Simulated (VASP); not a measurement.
# CuI (Marshite) (Cm) in VASP: a series of runs

Runs on CuI (Marshite). Level: LDA. Tasks: single point.

All numbers are computed with VASP 6.6.1; they aren't measurements. Logs are shortened: lines on timing, memory, paths and dates and some standing lists are left out, and cuts for length are marked.

### 1 The structure

Symmetry: Cm, No. 8, monoclinic system. The conventional cell has a = 7.426 Å, b = 4.287 Å, c = 4.287 Å, α = 90.00°, β = 125.26°, γ = 90.00°. Cu (site symmetry m) has 4 I at 2.57 to 2.68 Å as nearest neighbours. Around I (site symmetry m) lie 4 Cu at 2.57 to 2.68 Å.

### 2 Single point, LDA

Contents of INCAR:

```
SYSTEM = CuI
PREC     = Accurate       ! precision mode
ENCUT    = 520            ! plane-wave cutoff, eV
EDIFF    = 1E-7           ! SCF threshold, eV
ISMEAR   = 0              ! smearing method
SIGMA    = 0.01           ! smearing width, eV
LREAL    = .False.        ! projectors in reciprocal space
LASPH    = .True.         ! aspherical terms in the spheres
NELM     = 100            ! most SCF steps
ALGO     = Normal         ! electronic algorithm
ISIF     = 2              ! what is computed and relaxed
LWAVE    = .False.        ! write WAVECAR
LCHARG   = .False.        ! write CHGCAR
GGA      = CA             ! functional
NBANDS   = 16             ! bands
```

Contents of KPOINTS:

```
Automatic mesh
0
Gamma
  3 3 3
  0 0 0
```

Contents of POSCAR:

```
CuI
1.0
    0.0000000000      3.0315000000      3.0315000000
    3.0315000000      0.0000000000      3.0315000000
    3.0315000000      3.0315000000      0.0000000000
Cu I
1 1
Direct
    0.2500000000      0.2500000000      0.2500000000
    0.0000000000      0.0150000000      0.0000000000
```

Potentials or basis: VASP PAW LDA potentials, release 64 (Cu, I).

Command:

```sh
$ cat potpaw_LDA.64/Cu/POTCAR potpaw_LDA.64/I/POTCAR > POTCAR
$ mpirun -np 1 vasp_std > vasp.out
```

OUTCAR:

```text
SYSTEM = CuI
   PREC = Accurate
   ENCUT = 520
   EDIFF = 1E-7
   ISMEAR = 0
   LREAL = .False.
   LASPH = .True.
   NELM = 100
   ISIF = 2
   GGA = CA

 ion  position               nearest neighbor table
   1  0.250  0.250  0.250-   2 2.57   2 2.63   2 2.63   2 2.68
   2  0.000  0.015  0.000-   1 2.57   1 2.63   1 2.63   1 2.68

  LATTYP: Found a face centered cubic cell.
 ALAT       =     6.0630000000

  Lattice vectors:

 A1 = (   0.0000000000,   3.0315000000,   3.0315000000)
 A2 = (   3.0315000000,   0.0000000000,   3.0315000000)
 A3 = (   3.0315000000,   3.0315000000,   0.0000000000)

Analysis of symmetry for initial positions (statically):
=====================================================================
 Subroutine PRICEL returns:
 Original cell was already a primitive cell.

 Routine SETGRP: Setting up the symmetry group for a
 face centered cubic supercell.

 Subroutine GETGRP returns: Found  2 space group operations
 (whereof  2 operations were pure point group operations)
 out of a pool of 48 trial point group operations.

The static configuration has the point symmetry C_1h.

Analysis of symmetry for dynamics (positions and initial velocities):
=====================================================================
 Subroutine PRICEL returns:
 Original cell was already a primitive cell.

 Routine SETGRP: Setting up the symmetry group for a
 face centered cubic supercell.

 Subroutine GETGRP returns: Found  2 space group operations
 (whereof  2 operations were pure point group operations)
 out of a pool of 48 trial point group operations.

The dynamic configuration has the point symmetry C_1h.

 Subroutine INISYM returns: Found  2 space group operations
 (whereof  2 operations are pure point group operations),
 and found     1 'primitive' translations

----------------------------------------------------------------------------------------

                                     Primitive cell

  volume of cell :      55.7189

  direct lattice vectors                    reciprocal lattice vectors
     0.000000000  3.031500000  3.031500000    -0.164934851  0.164934851  0.164934851
     3.031500000  0.000000000  3.031500000     0.164934851 -0.164934851  0.164934851
     3.031500000  3.031500000  0.000000000     0.164934851  0.164934851 -0.164934851

  length of vectors
     4.287188414  4.287188414  4.287188414     0.285675541  0.285675541  0.285675541

  position of ions in fractional coordinates (direct lattice)
[... 64 lines left out ...]
   EDIFF  = 0.1E-06   stopping-criterion for ELM
   LREAL  =      F    real-space projection
   EDIFFG = 0.1E-05   stopping-criterion for IOM
   NSW    =      0    number of steps for IOM
   IBRION =     -1    ionic relax: 0-MD 1-quasi-New 2-CG
   NFREE  =      0    steps in history (QN), initial steepest desc. (CG)
   ISIF   =      2    stress and relaxation
   ISYM   =      2    0-nonsym 1-usesym 2-fastsym
   POTIM  = 0.5000    time-step for ionic-motion
   TEBEG  =    0.0;   TEEND  =   0.0 temperature during run
   PSTRESS=    0.0 pullay stress
   NELECT =      18.0000    total number of electrons
   NUPDOWN=      -1.0000    fix difference up-down
   EMIN   =  10.00;   EMAX   =-10.00  energy-range for DOS
   EFERMI =   0.00;   METHOD = LEGACY
   ISMEAR =     0;   SIGMA  =   0.01  broadening in eV -4-tet -1-fermi 0-gaus
   EFERMI_NEDOS =   21; number of points for ismear=-14 and -15
   IALGO  =     38    algorithm
   IMIX   =      4    mixing-type and parameters
     AMIX     =   0.40;   BMIX     =  1.00
     AMIX_MAG =   1.60;   BMIX_MAG =  1.00
  volume/ion in A,a.u.               =      27.86       188.00
  Fermi-wavevector in a.u.,A,eV,Ry     =   1.123306  2.122741 17.168055  1.261816
  Thomas-Fermi vector in A             =   2.259971
   LORBIT       =      0    0 simple, 1 ext, 2 COOP (PROOUT), +10 PAW based schemes
   GGA     = CA    functional components
   LHFCALC =     F    Hartree Fock is set to
   AEXX    =    0.0000 exact exchange contribution
   IVDW    =     0    specifies the selected vdW correction
   LEPSILON=     F    determine dielectric tensor
   LRPA    =     F    only Hartree local field effects (RPA)
 non-spin polarized calculation
 Gauss-broadening in eV      SIGMA  =   0.01
  energy-cutoff  :      520.00
  volume of cell :       55.72
 maximum number of plane-waves:      1516
   NGX = 15   NGY = 15   NGZ = 15

 number of electron      18.0000014 magnetization

 Free energy of the ion-electron system (eV)
  ---------------------------------------------------
  ext. energy  EPLUGINS =         0.00000000
  ---------------------------------------------------
  free energy    TOTEN  =        -6.74450098 eV

  energy without entropy =       -6.74450098  energy(sigma->0) =       -6.74450098

 E-fermi :   4.2603     XC(G=0):  -9.2918

 val. band max:        4.2161750064   @ k =   0.0000   0.0000   0.0000
 cond. band min:       5.1894725840   @ k =   0.0000   0.0000   0.0000
 fundamental gap:      0.9732975777
 Fermi energy:         4.2603227792

 k-point     1 :       0.0000    0.0000    0.0000
  band No.  band energies     occupation
      1      -9.7475      2.00000
      2       0.4852      2.00000
      3       0.5708      2.00000
      4       0.6613      2.00000
      5       2.2465      2.00000
      6       2.2488      2.00000
[... 167 lines left out ...]
      3      -0.3030      2.00000
      4       0.5889      2.00000
      5       2.1317      2.00000
      6       2.2469      2.00000
[... 8 lines left out ...]
     15      13.5253      0.00000
     16      17.3701      0.00000

------------------------ aborting loop because EDIFF is reached ----------------------------------------

  FORCE on cell =-STRESS in cart. coord.  units (eV):
  Direction    XX          YY          ZZ          XY          YZ          ZX
  --------------------------------------------------------------------------------------
  -------------------------------------------------------------------------------------
  Total       -1.1272338     -1.1213586     -1.1272338      0.0861622      0.0861622      0.0292235
  in kB      -32.4131980    -32.2442587    -32.4131980      2.4775627      2.4775628      0.8403122
  external PRESSURE =     -32.3568849 kB  Pullay stress =       0.0000000 kB

 VOLUME and BASIS-vectors are now :
 -----------------------------------------------------------------------------
  energy-cutoff  :      520.00
  volume of cell :       55.72
      direct lattice vectors                 reciprocal lattice vectors
     0.000000000  3.031500000  3.031500000    -0.164934851  0.164934851  0.164934851
     3.031500000  0.000000000  3.031500000     0.164934851 -0.164934851  0.164934851
     3.031500000  3.031500000  0.000000000     0.164934851  0.164934851 -0.164934851

 POSITION                                       TOTAL-FORCE (eV/Angst)
 -----------------------------------------------------------------------------------
      1.51575      1.51575      1.51575         0.092814      0.021964      0.092814
      0.04547      0.00000      0.04547        -0.092814     -0.021964     -0.092814
 -----------------------------------------------------------------------------------
    total drift:                                0.000030      0.000003      0.000030

  FREE ENERGIE OF THE ION-ELECTRON SYSTEM (eV)
  ---------------------------------------------------
  free  energy   TOTEN  =        -6.7445009826 eV

  energy  without entropy=       -6.7445009826  energy(sigma->0) =       -6.74450098
```

stdout:

```text
POSCAR found type information on POSCAR CuI
 POSCAR found :  2 types and       2 ions
 scaLAPACK will be used
 LDA part: xc-table for (Slater(with rela. corr.)+CA(PZ))
 , standard interpolation
 POSCAR, INCAR and KPOINTS ok, starting setup
 FFT: planning ... GRIDC
 FFT: planning ... GRID_SOFT
 FFT: planning ... GRID
 WAVECAR not read
 entering main loop
```

Run time: 6.1 s. Hardware: 1 thread of Intel Xeon Platinum 8559C (Emerald Rapids), shared host; peak memory 0.15 GiB.

What came out:

```
Free energy            : -6.7445 eV
Pressure               : -3.2 GPa
Largest force          : 0.133 eV/Å
Band gap on the k mesh : 0.97 eV, direct
```

Forces on the atoms (eV/Å):
```
Cu   0.093  0.022  0.093
I   -0.093 -0.022 -0.093
```

Stress tensor (GPa, compression positive):
```
-3.24  0.25  0.08
 0.25 -3.22  0.25
 0.08  0.25 -3.24
```

Caveat: the k mesh is coarse (spacing up to 0.60 Å⁻¹), so the values aren't converged; spin-orbit coupling is left out, which moves the levels of the heavy elements.

### 3 Single point, LDA

Contents of INCAR:

```
PREC     = Accurate       # precision mode
ENCUT    = 520            # plane-wave cutoff, eV
EDIFF    = 1E-6           # SCF threshold, eV
ISMEAR   = 0              # smearing method
SIGMA    = 0.01           # smearing width, eV
LREAL    = False          # projectors in reciprocal space
LASPH    = True           # aspherical terms in the spheres
NELM     = 100            # most SCF steps
ALGO     = Fast           # electronic algorithm
ISIF     = 2              # what is computed and relaxed
LWAVE    = False          # write WAVECAR
LCHARG   = False          # write CHGCAR
GGA      = CA             # functional
NBANDS   = 16             # bands
```

Contents of KPOINTS:

```
Automatic mesh
0
Gamma
  3 3 3
```

Changes to POSCAR since step 2:

```diff
@@ -9,2 +9,2 @@
     0.2500000000      0.2500000000      0.2500000000
-    0.0000000000      0.0150000000      0.0000000000
+    0.0000000000      0.0200000000      0.0000000000
```

Potentials or basis: VASP PAW LDA potentials, release 64 (Cu, I).

Command:

```sh
$ cat potpaw_LDA.64/Cu/POTCAR potpaw_LDA.64/I/POTCAR > POTCAR
$ mpirun -np 1 vasp_std > vasp.out
```

Wall time 5.1 s (1 thread of Intel Xeon Platinum 8559C (Emerald Rapids), shared host); peak memory 0.15 GiB.

Results (log left out):

```
Free energy            : -6.7412 eV
Pressure               : -3.2 GPa
Largest force          : 0.182 eV/Å
Band gap on the k mesh : 0.98 eV, direct
```

Forces on the atoms (eV/Å):
```
Cu   0.125  0.039  0.125
I   -0.125 -0.039 -0.125
```

Stress tensor (GPa, compression positive):
```
-3.17  0.34  0.15
 0.34 -3.14  0.34
 0.15  0.34 -3.17
```

Levels at points of the mesh, in eV from the valence-band top:
| k point | band 6 | band 7 | band 8 | band 9 | band 10 | band 11 | band 12 | band 13 |
| --- | --- | --- | --- | --- | --- | --- | --- | --- |
| (0.00, 0.00, 0.00) | -1.97 | -0.07 | -0.01 | 0.00 | 0.98 | 4.82 | 4.83 | 4.88 |

Caveat: the k mesh is coarse (spacing up to 0.60 Å⁻¹), so the values aren't converged; spin-orbit coupling is left out, which moves the levels of the heavy elements. As with any semilocal functional, this LDA gap is likely too small.
